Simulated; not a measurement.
**ZnO: S on an O site**

Computed with a plane-wave PAW code (scalar-relativistic, PAW set soft_2): PBEsol, no spin polarisation, 420 eV cutoff, k-mesh 2×2×2 shifted by half a step.

The relaxed host crystal (Kohn–Sham gap 0.70 eV):

```xyz
4
Lattice="3.2305 0.0000 0.0000 -1.6153 2.7977 0.0000 0.0000 0.0000 5.2139" Properties=species:S:1:pos:R:3 pbc="T T T"
Zn    1.6153    0.9326    2.6103
Zn    0.0000    1.8651    0.0033
O     1.6153    0.9326    4.5866
O     0.0000    1.8651    1.9796
```

Supercell of 36 atoms, rows of the matrix [[1,-1,-1],[-2,-1,-1],[1,2,-1]] times the cell vectors; S on an O site at (0.667, 0.333, 0.880) in fractions of the cell above. Atoms are relaxed at the host's cell.

Distances from the S atom (Å), by shell of the perfect crystal:

```csv
shell,perfect crystal,"relaxed, charge 0"
4 Zn,1.97,2.21
12 O,3.22 (3.21 to 3.23),3.28 (3.26 to 3.30)
1 Zn,3.24,3.22
```

```json
{"charge": "0", "gap of the cell on the mesh (eV)": "1.96", "carriers": "none in the bands"}
```

On this mesh the host's own supercell has a gap of 1.98 eV.

Formation energy of the neutral defect: 2.13 eV, taking atoms from and to the elements' standard states (no corrections for gases), so it belongs to those chemical potentials alone.

Relaxed cell at charge 0:

```
ZnO S_O charge 0
1.0
     4.8458   -2.7977   -5.2139
    -4.8458   -2.7977   -5.2139
     0.0000    5.5954   -5.2139
Zn S O
18 1 17
Direct
  0.2930 0.2930 0.9597
  0.9421 0.2803 0.2733
  0.6067 0.9421 0.9470
  0.6067 0.2803 0.6088
  0.2803 0.9421 0.2733
  0.9421 0.6067 0.9470
  0.9450 0.9450 0.6117
  0.6138 0.6138 0.2805
  0.2803 0.6067 0.6088
  0.2253 0.5586 0.2252
  0.8895 0.5561 0.5562
  0.5586 0.2253 0.2252
  0.5586 0.5586 0.8920
  0.2267 0.2267 0.5216
  0.8895 0.8895 0.2228
  0.8550 0.2267 0.8933
  0.5561 0.8895 0.5562
  0.2267 0.8550 0.8933
  0.1508 0.1508 0.8175
  0.8148 0.1511 0.1546
  0.4879 0.8148 0.8178
  0.4879 0.1511 0.4815
  0.1511 0.8148 0.1546
  0.8148 0.4879 0.8178
  0.8180 0.8180 0.4847
  0.4869 0.4869 0.1535
  0.1511 0.4879 0.4815
  0.0963 0.4357 0.1024
  0.7633 0.4291 0.4300
  0.4357 0.0963 0.1024
  0.4357 0.4357 0.7630
  0.0920 0.0920 0.4182
  0.7633 0.7633 0.0958
  0.7515 0.0920 0.7587
  0.4291 0.7633 0.4300
  0.0920 0.7515 0.7587
```

Caveats: semilocal functionals make gaps too small, which shifts levels too; small supercell, so energies and levels can be off by tenths of an eV; the atoms kept the symmetry of the start, so a distorted state could lie lower.

Run times: 4 of the runs behind this (inputs of 4 to 36 atoms) needed 1.7 to 27 s of wall time each, on 8 threads of Arm Neoverse V1. For example: PBEsol cell relaxation (4 atoms), 4.1 s; PBEsol single point (36 atoms), 5 s; PBEsol relaxation (36 atoms), 27 s. Launch command: `dft run input.yaml --threads 8 --pin off --max-ram 16384MiB --backend cpu --events-out ev --progress --plain --runs-dir out`. This isn't a like-for-like benchmark. The machines were shared, and the program was a development build.
